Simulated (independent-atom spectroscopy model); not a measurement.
Ion backscattering of Co₉S₈

Material: Co₉S₈, density 5.697 g/cm³ (from a DFT-relaxed cell). Simulated ion backscattering from a thin film (Rutherford cross sections with L'Ecuyer screening, mean atomic weights, no energy loss or resonances); ideal resolution, and atoms about as light as the ion give no peak.

Input settings:

```yaml
task: "rbs"
elements: ["Co", "S"]
counts: [9, 8]
density: 5.697   # g/cm^3
ion: "He"
ion_energy: 2.0   # MeV
scattering_angle: 160   # deg
```

Conditions: 2 MeV ⁴He ions, scattering angle 160°.

```csv
energy (keV),assignment,relative intensity,kinematic factor,cross section (b/sr)
1229,S,30.6,0.6145,0.342
1536,Co,100.0,0.7681,0.991
```

Question: How do the shares of the listed intensity compare with the atomic fractions?

Answer: Co: 76.6 % of the intensity, 52.9 % of the atoms; S: 23.4 % of the intensity, 47.1 % of the atoms. The Rutherford cross section grows roughly as Z².
